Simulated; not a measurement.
# SrAs2Pd2 (I4/mmm): relaxation of cell and atoms with LDA

Aim: the relaxation of cell and atoms of SrAs2Pd2 with LDA.

All numbers are computed with an electronic-structure code; they aren't measurements. Logs are shortened: lines on timing, memory, paths and dates and some standing lists are left out, and cuts for length are marked.

### Step 1. Starting point

The structure is tetragonal, space group I4/mmm (No. 139). The conventional cell has a = 4.398 Å, b = 4.398 Å, c = 10.309 Å, α = 90.00°, β = 90.00°, γ = 90.00°. Around Pd (site symmetry -4m2) lie 4 As at 2.56 Å. Sr (site symmetry 4/mmm) is surrounded by 8 As at 3.36 Å and 8 Pd at 3.39 Å. Around As (site symmetry 4mm) lie 1 As at 2.55 Å and 4 Pd at 2.56 Å.

The cell is a database's computed one.

### Step 2. Relaxation of cell and atoms, LDA

Contents of input.yaml:

```yaml
crystal:
  lattice:
    - [-2.1990276831, 2.1990276831, 5.1545536851]
    - [2.1990276831, -2.1990276831, 5.1545536851]
    - [2.1990276831, 2.1990276831, -5.1545536851]
  atoms:
    - { symbol: Pd, position: [0.25, 0.75, 0.5] }
    - { symbol: Pd, position: [0.75, 0.25, 0.5] }
    - { symbol: Sr, position: [0.0, 0.0, 0.0] }
    - { symbol: As, position: [0.37620722, 0.37620722, 0.0] }
    - { symbol: As, position: [0.62379278, 0.62379278, 0.0] }
hamiltonian:
  xc: lda
  pseudopotentials: { kind: paw }
kpoints:
  mp_grid: { grid: [9, 9, 9] }
scf:
  occupations: { method: fermi_dirac, width: 0.05 }
output:
  forces: true
  stress: true
relax:
  f_tol: 0.01
  max_steps: 40
  cell: { stress_tol: 0.05 }
```

Potentials or basis: built-in PAW.

Started as:

```sh
dft run input.yaml --threads 2 --pin off --max-ram 5632MiB --backend cpu --events-out ev --progress --plain --runs-dir out
```

The program printed:

```text
Warning: RAYON_NUM_THREADS=2 ignored (pool sized by the plan → 2); use --threads N
Engine: dft, x86_64-unknown-linux-gnu
Pseudopotentials: kind: paw
Pseudopotential: Pd, paw, valence charge 18, recommended cutoff 420 eV (normal), Pd.paw
Pseudopotential: Sr, paw, valence charge 10, recommended cutoff 420 eV (normal), Sr.paw
Pseudopotential: As, paw, valence charge 15, recommended cutoff 420 eV (normal), As.paw
Functional definition: SPW92
  exchange = slater_x
  correlation = pw_c
Crystal: 5 atoms, lattice volume = 99.704 Å³
Basis set: ecut = 420 eV, 1977 PW (Γ)
Bands: 46, of which v1, the nominal top of the filled ones, is band 38 counted from 1 (37 counted from 0)
Symmetry: 16 space group operations
Space group: I4/mmm (ITA 139), of the structure as read, at distance tolerance 4.6e-5 Å
k-points: 75 of 729
Non-local potential: Pd, projectors of the file, l = 0: 2, l = 1: 2, l = 2: 2, l = 3: 1
Non-local potential: Sr, projectors of the file, l = 0: 3, l = 1: 2, l = 2: 2
Non-local potential: As, projectors of the file, l = 0: 2, l = 1: 2, l = 2: 3, l = 3: 1
PAW form: soft (Blöchl's): semilocal exchange-correlation on the pseudo side does not see the compensation charge
PAW frozen core: Pd, regenerated for the run's functional, and the local potential with it (the file was generated under x = pbe(κ = 0.804, μ = 0.2195149727645171), c = pbe(β = 0.06672455060314922))
PAW frozen core: Sr, regenerated for the run's functional, and the local potential with it (the file was generated under x = pbe(κ = 0.804, μ = 0.2195149727645171), c = pbe(β = 0.06672455060314922))
PAW frozen core: As, regenerated for the run's functional, and the local potential with it (the file was generated under x = pbe(κ = 0.804, μ = 0.2195149727645171), c = pbe(β = 0.06672455060314922))
PAW one-centre angular grid: Pd, 590 points (default); XC on 64 Gauss nodes
PAW one-centre angular grid: Sr, 110 points (default); XC on 64 Gauss nodes
PAW one-centre angular grid: As, 590 points (default); XC on 64 Gauss nodes
Initial density: superposition of atomic densities (neutral atoms: chi_scale 0, normalization atom), corrected by the library's trained network
Initial wavefunctions: pseudopotential atomic-orbital guess
Functional: x = slater, c = lda
SCF iter   1: F=—  HF=-26684.842127 eV  |F-HF|=—  |Δ(HF+E_count)|=         —  Δρ=6.77e-3  dr2=3.06e-2  ethr=1.77e-3  ⟨swp⟩=6.9  Hψ=14337  notcnv=0  defer=45
preconditioner: auto → Kerker (q_TF=auto, 2.608 Å⁻¹)  [metal: Δε(μ)=0.028 eV  Ē_g=9.766 eV  σ=0.050 eV  W_gap=0.14  n_scr=32 (ndim 8)  ℏωp=22.9 eV  f_vac=0.001  D(μ)=2.73/eV (n_scr^D=14)]
SCF iter   2: F=—  HF=-26684.839119 eV  |F-HF|=—  |Δ(HF+E_count)|=   3.01e-3  Δρ=3.39e-3  dr2=7.66e-3  ethr=4.03e-5  ⟨swp⟩=2.0  Hψ=5203  notcnv=0  defer=85
SCF iter   3: F=—  HF=-26684.837545 eV  |F-HF|=—  |Δ(HF+E_count)|=   1.57e-3  Δρ=7.38e-4  dr2=5.66e-4  ethr=1.01e-5  ⟨swp⟩=2.0  Hψ=4309  notcnv=0  defer=85
SCF iter   4: F=—  HF=-26684.837468 eV  |F-HF|=—  |Δ(HF+E_count)|=   7.65e-5  Δρ=3.07e-4  dr2=1.37e-4  ethr=7.44e-7  ⟨swp⟩=2.5  Hψ=6015  notcnv=0  defer=85
SCF iter   5: F=—  HF=-26684.837443 eV  |F-HF|=—  |Δ(HF+E_count)|=   2.54e-5  Δρ=7.52e-5  dr2=1.55e-5  ethr=1.80e-7  ⟨swp⟩=2.0  Hψ=5511  notcnv=0  defer=85
SCF iter   6: F=—  HF=-26684.837527 eV  |F-HF|=—  |Δ(HF+E_count)|=   8.46e-5  Δρ=3.33e-5  dr2=2.13e-6  ethr=2.04e-8  ⟨swp⟩=2.0  Hψ=5547  notcnv=0  defer=85
SCF iter   7: F=—  HF=-26684.837527 eV  |F-HF|=—  |Δ(HF+E_count)|=   5.52e-7  Δρ=1.24e-5  dr2=2.32e-7  ethr=2.80e-9  ⟨swp⟩=2.0  Hψ=5548  notcnv=0  defer=85
SCF iter   8: F=-26684.837527 eV  HF=-26684.837527 eV  |F-HF|=4.76e-9  |Δ(HF+E_count)|=   6.88e-8  Δρ=3.17e-6  dr2=1.37e-8  ethr=1.32e-10  ⟨swp⟩=5.0  Hψ=11621  notcnv=0
SCF 1 converged in 8 iterations: F = -26684.837527 eV  dr2 = 1.37e-8
relax step   1: F+E_penalty+E_count = -26684.83752664 eV  Δ(F+E_penalty+E_count) = +0.000e0 eV  max|allowed force component| = 3.746e-1 eV/Å  Δτ_max = 0.0000 Å  P = -5.599 GPa  Ω = 99.704 Å³  (8 SCF iters, dr2 threshold 1.00e-7 eV, accepted)
Crystal: 5 atoms, lattice volume = 92.573 Å³
Basis set: ecut = 420 eV, 1793 PW (Γ)
[... 62 lines left out ...]
SCF 6 converged in 6 iterations: F = -26684.942855 eV  dr2 = 2.38e-11
relax step   6: F+E_penalty+E_count = -26684.94285461 eV  Δ(F+E_penalty+E_count) = +8.375e-4 eV  max|allowed force component| = 1.760e-3 eV/Å  Δτ_max = 0.0000 Å  P = -0.002 GPa  Ω = 94.113 Å³  stress off target by 1.39e-2 GPa  SCF on the basis re-selected at this cell (its energy is not comparable with the rows above)  (6 SCF iters)
basis re-selected at this cell: Δ(F+E_penalty+E_count) = +8.375e-4 eV, ΔP = +0.001 GPa vs the last step (what re-selecting the basis moved, of the pressure what is left beyond the Pulay correction that the steps carried, after the strain that the cell walked since its last selection, with what the two solves' SCF thresholds leave and, on support functions, any second-order correction that the steps lacked; it is no measure of the basis error at this ecutwfc). The dense FFT grid was sized anew with the basis: this SCF ran on 40×40×40 points, the steps before it on 45×45×45, so part of this shift can come from that change (see relax.cell in the input reference). This SCF's stress stands 1.39e-2 GPa from its target on what of the cell is left free (relax.cell.stress_tol is 5.00e-2 GPa) and its largest allowed force component is 1.76e-3 eV/Å (relax.f_tol is 1.00e-2 eV/Å): within both
SCF converged after 6 iterations
Free energy (F): -26684.942855 eV
Harris-Foulkes:  -26684.942855 eV  (|F-HF|=7.28e-12)
Internal energy: -26684.923400 eV  (E = F + TS)
E sigma→0 (E₀):  -26684.933127 eV
Entropy (-TS):   -0.019454 eV (-3.891 meV/atom)
Fermi energy:    14.383740 eV
--- Per-component energies (eV) ---
  E_band       = -881.439992
  E_kinetic    = 1489.354861
  E_local      = -8932.700617  (includes V_loc(G=0)·N_el)
  E_nonlocal   = -675.832012
  E_hartree    = 4123.367641
  E_xc         = -668.892705
  E_vxc        = -749.046313  (∫ρ·V_xc dr)
  E_paw        = -13354.172705  (= ΣΔE_a)
  E_vpaw       = -259.952021  (= ΣTr[D̂ρ^β])
  E_aug_tail   = 0.000429  (compensation charges beyond the density's cutoff)
  E_ewald      = -8671.854355
  E_core_change = 5.806063  (= ΣΔE_core)
  E_smearing   = -0.019454  (= −TS)
  E_closure    = -0.000000  (closes the sum)
  Σ components = -26684.942855   (vs F -26684.942855, Δ=0.00e0)
--- Forces (eV/Å), atoms counted from 1 ---
  atom   1  Pd    -0.00000000     0.00000000     0.00000000
  atom   2  Pd     0.00000000    -0.00000000     0.00000000
  atom   3  Sr    -0.00000000     0.00000000    -0.00000000
  atom   4  As     0.00000000     0.00000000    -0.00175985
  atom   5  As    -0.00000000     0.00000000     0.00175985
  max |Σ_I F_I| component: 2.60e-18 eV/Å
--- Stress (GPa, compression-positive) ---
        0.004523       0.000000      -0.000000
        0.000000       0.004523      -0.000000
        0.000000      -0.000000      -0.013870
  P = ⅓ Tr σ = -0.0016 GPa (-0.016 kbar)
--- Relaxed structure (5 steps of the walk, 5 accepted, 1 SCFs on fresh bases) ---
  F+E_penalty+E_count = -26684.94285461 eV   max|allowed force component| = 1.760e-3 eV/Å   (the final SCF, on the basis selected at the relaxed cell)
  cell:  # Å, volume = 94.1126 Å³
    - [-2.156725115639205, 2.156725115639205, 5.058225283227865]
    - [2.156725115639205, -2.156725115639205, 5.058225283227865]
    - [2.156725115639205, 2.156725115639205, -5.058225283227865]
  atoms:
    - { symbol: Pd, position: [0.25000000000000006, 0.75, 0.5] }
    - { symbol: Pd, position: [0.75, 0.25000000000000006, 0.5] }
    - { symbol: Sr, position: [2.9028916993292104e-35, 1.8729048057271865e-34, 2.069784824158086e-34] }
    - { symbol: As, position: [0.37581253363314926, 0.37581253363314926, 3.2233432313555613e-34] }
    - { symbol: As, position: [0.6241874663668509, 0.6241874663668509, 2.367025231398005e-34] }
```

Run time: 29 s. Hardware: 2 threads of Intel Xeon Platinum 8488C (Sapphire Rapids), shared host; peak memory 0.61 GiB.

What came out:

- Free energy: -26684.9429 eV
- Relaxed volume: 18.82 Å³/atom
- Relaxed cell: a = 5.907 Å, b = 5.907 Å, c = 5.907 Å, α = 137.17°, β = 137.17°, γ = 62.18°
- Space group after relaxing (to 0.05 Å): I4/mmm (No. 139)
- Energy gained by relaxing: 21.1 meV/atom
- Ionic steps: 6
- Pressure after relaxing: 0.0 GPa

The path:
| step | energy change (eV) | largest force (eV/Å) | volume (Å³) |
| --- | --- | --- | --- |
| 1 | 0.0000 | 0.3746 | 99.70 |
| 2 | -0.0963 | 0.1533 | 92.57 |
| 3 | -0.1059 | 0.0096 | 94.32 |
| 4 | -0.1062 | 0.0020 | 94.13 |
| 5 | -0.1062 | 0.0019 | 94.11 |
| 6 | -0.1053 | 0.0018 | 94.11 |

Final structure:
```yaml
crystal:
  lattice:
    - [-2.15673, 2.15673, 5.05823]
    - [2.15673, -2.15673, 5.05823]
    - [2.15673, 2.15673, -5.05823]
  atoms:
    - { symbol: Pd, position: [0.25000, 0.75000, 0.50000] }
    - { symbol: Pd, position: [0.75000, 0.25000, 0.50000] }
    - { symbol: Sr, position: [0.00000, 0.00000, 0.00000] }
    - { symbol: As, position: [0.37581, 0.37581, 0.00000] }
    - { symbol: As, position: [0.62419, 0.62419, 0.00000] }
```

Caveat: the plane-wave basis is chosen anew once the cell has moved, so the energies of steps on either side of that aren't comparable; the PAW data sets come from PBE, with cores solved anew for the run's functional, which leaves a small shift of forces and pressure.
